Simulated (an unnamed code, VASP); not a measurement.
Given: the input of a run of the unnamed code on BaO2.

File input.yaml:

```yaml
crystal:
  lattice:
    - [-1.9008, 1.9008, 3.3893]
    - [1.9008, -1.9008, 3.3893]
    - [1.9008, 1.9008, -3.3893]
  atoms:
    - { symbol: Ba, position: [0.0, 0.0, 0.0] }
    - { symbol: O, position: [0.6093, 0.6093, 0.0] }
    - { symbol: O, position: [0.3907, 0.3907, 0.0] }
hamiltonian:
  xc: pbesol
  pseudopotentials: { kind: paw }
kpoints:
  mp_grid: { grid: [10, 10, 10] }
scf:
  occupations: { method: fermi_dirac, width: 0.05 }
output:
  forces: true
  stress: true
  eigenvalues: true
```

Potentials or basis: unnamed-code PAW.

Command:

```bash
$ dft run input.yaml --threads 2 --pin off --max-ram 5632MiB --backend cpu --events-out ev --progress --plain --runs-dir out
```

**Question.** Set up the same calculation for VASP 6.6.1. Potentials there: VASP PAW PBE potentials, release 64 (Ba_sv, O).

**Answer.** As run (the cutoff follows the program's own potentials):

The input INCAR:

```
PREC = Accurate
ENCUT = 520
EDIFF = 1E-7
ISMEAR = -1
SIGMA = 0.05
LREAL = False
LASPH = True
NELM = 80
ALGO = Normal
ISIF = 2
LWAVE = False
LCHARG = False
GGA = PS
NBANDS = 18
```

The input KPOINTS:

```
regular mesh
0
Gamma
  10 10 10
```

File POSCAR:

```
BaO2
1.0
   -1.9008000000      1.9008000000      3.3893000000
    1.9008000000     -1.9008000000      3.3893000000
    1.9008000000      1.9008000000     -3.3893000000
Ba O
1 2
Direct
    0.0000000000      0.0000000000      0.0000000000
    0.6093000000      0.6093000000      0.0000000000
    0.3907000000      0.3907000000      0.0000000000
```

Potentials or basis: VASP PAW PBE potentials, release 64 (Ba_sv, O).

The run is started by

```sh
$ cat potpaw_PBE.64/Ba_sv/POTCAR potpaw_PBE.64/O/POTCAR > POTCAR
$ mpirun -np 1 vasp_std > vasp.out
```

Both were run:

|  | VASP | unnamed code | unnamed code less VASP |
| --- | --- | --- | --- |
| gap on the k mesh at the Fermi level (eV) | 1.99 | 2.10 | +0.110 |
| least direct gap on the mesh (eV) | 1.99 | 2.10 | +0.110 |
| pressure (GPa) | 0.5 | -1.8 | -2.30 |
| largest component of the traceless stress (GPa) | 0.32 | 0.35 | +0.030 |
| rms of the force components (eV/Å) | 0.015 | 0.125 | +0.1095 |

Atom by atom the forces differ by 0.109 eV/Å (rms over components).

Caveats: spin-orbit coupling is left out, which moves the levels of the heavy elements; the PAW data sets were made with another functional, which shifts forces and pressure a little (VASP); the pressure holds a Pulay correction of +0.5 GPa for the finite cutoff (unnamed code); the PAW data sets come from PBE, with cores solved anew for the run's functional, which leaves a small shift of forces and pressure (unnamed code). A k mesh can miss the band edges.

How long it took:

|  | unnamed code | VASP |
| --- | --- | --- |
| wall time | 2.6 s | not given |
| run on | 2 threads | 1 core |
| processor | AMD EPYC 7R43 (Zen 3) | Intel Xeon Platinum 8488C (Sapphire Rapids) |
| launch command | `dft run input.yaml --threads 2 --pin off --max-ram 5632MiB --backend cpu --events-out ev --progress --plain --runs-dir out` | `mpirun -np 1 vasp_std > vasp.out` |

Each time is that of a single run on a shared host, so it is rough. A time includes anything else that the run computed. The unnamed code was a development build. These times show the scale of the cost.
